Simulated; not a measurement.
Ta2Se:

```xyz
6
Lattice="3.3750 0.0000 0.0000 0.0000 3.3750 0.0000 0.0000 0.0000 9.8320" Properties=species:S:1:pos:R:3 pbc="T T T"
Ta    0.0000    1.6875    9.0690
Ta    1.6875    0.0000    0.7630
Ta    0.0000    1.6875    2.4059
Ta    1.6875    0.0000    7.4261
Se    0.0000    1.6875    6.2286
Se    1.6875    0.0000    3.6034
```

```yaml
Program: an electronic-structure code
Task: single point
Functional: PBEsol
Potentials_or_basis: built-in PAW
Cutoff: "420 eV (not typed: the program's choice for these potentials)"
k_mesh: 8 × 8 × 3
Occupations: fermi-dirac, width 0.05 eV
Spin: no spin polarisation
```

On this cell: pressure -2.9 GPa; largest force 0.170 eV/Å; band gap on the k mesh none (metal or under the smearing width).

The same run follows on a disturbed copy (atoms moved at random, drawn with an rms of 0.05 Å):

```
Ta Se
1.0
     3.37500    0.00000    0.00000
     0.00000    3.37500    0.00000
     0.00000    0.00000    9.83200
Ta Se
4 2
Direct
  0.01131 0.50496 0.92141
  0.50422 0.00030 0.07730
  0.99011 0.50114 0.24311
  0.49263 0.00820 0.75870
  0.00789 0.48307 0.63635
  0.49440 0.98971 0.37074
```

What does the disturbed cell give?

The energy (extrapolated to zero smearing) moves by +9.3 meV/atom; pressure -2.4 GPa; largest force 0.633 eV/Å; band gap on the k mesh none (metal or under the smearing width).

Forces on the atoms (eV/Å):
```
Ta  -0.290 -0.157  0.540
Ta   0.027  0.047  0.018
Ta   0.106 -0.126  0.137
Ta   0.401 -0.438 -0.132
Se  -0.251  0.508 -0.032
Se   0.007  0.166 -0.532
```

Stress tensor (GPa, compression positive):
```
-2.65 -0.27  0.46
-0.27 -2.71 -0.37
 0.46 -0.37 -1.74
```

Caveats: the PAW data sets come from PBE, with cores solved anew for the run's functional, which leaves a small shift of forces and pressure.

Run times: of two timed runs behind this (PBEsol single point; inputs of 6 atoms), the shorter needed 7 s of wall time and the longer 31 s, on one thread of Intel Xeon at 2.3 GHz. Launch command: `dft run input.yaml --threads 1 --pin off --max-ram 3584MiB --backend cpu --events-out ev --progress --plain --runs-dir out`. The hosts were shared with other jobs. The program was a development build.
